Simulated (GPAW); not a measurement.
Crystal: CaCl2.

```xyz
6
Lattice="6.4052 0.0000 0.0000 0.0000 6.4052 0.0000 0.0000 0.0000 4.1843" Properties=species:S:1:pos:R:3 pbc="T T T"
Ca    0.0000    0.0000    0.0000
Ca    3.2026    3.2026    2.0922
Cl    1.2605    5.1447    2.0922
Cl    1.9421    1.9421    0.0000
Cl    5.1447    1.2605    2.0922
Cl    4.4631    4.4631    0.0000
```

The cell comes from a database or a generator and needn't be the stable form of this composition.

```yaml
Program: GPAW 26.7.0
Task: relaxation of cell and atoms
Functional: LDA
Potentials_or_basis: the program's PAW data sets (release 1.2.1) made for this functional
Cutoff: 600 eV
Basis: pw
k_mesh: 3 × 3 × 5
Occupations: fermi-dirac, width 0.05 eV
Spin: no spin polarisation
```

At the start: pressure -2.8 GPa; volume 28.61 Å³/atom.

Q: Where does the relaxation end?

A: Over 7 steps the energy falls by 18.6 meV/atom and the volume is 26.50 Å³/atom (-7.4 %); space group P4_2/mnm (No. 136, to 0.05 Å).

Step by step:
| step | energy change (eV) | largest force (eV/Å) | pressure (GPa) | volume (Å³) |
| --- | --- | --- | --- | --- |
| 1 | 0.0000 | 0.0759 | -2.78 | 171.67 |
| 2 | -0.0103 | 0.0665 | -2.67 | 171.06 |
| 3 | -0.1020 | 0.1741 | 0.16 | 158.77 |
| 4 | -0.1055 | 0.1305 | -0.20 | 160.00 |
| 5 | -0.1070 | 0.1081 | -0.25 | 160.11 |
| 6 | -0.1113 | 0.0100 | -0.21 | 159.56 |
| 7 | -0.1113 | 0.0056 | -0.08 | 158.98 |

Final structure:
```
Ca Cl
1.0
     6.24602    0.00000    0.00000
     0.00000    6.24602    0.00000
     0.00000    0.00000    4.07504
Ca Cl
2 4
Direct
  0.00000 0.00000 0.00000
  0.50000 0.50000 0.50000
  0.19727 0.80273 0.50000
  0.30273 0.30273 0.00000
  0.80273 0.19727 0.50000
  0.69727 0.69727 0.00000
```

Caveat: the real-space grid changes only in steps as the cell moves.

The LDA cell relaxation behind this (6 atoms in its input) took 6 min on one thread of Arm Neoverse V1. The host was shared with other jobs, which can slow a run.
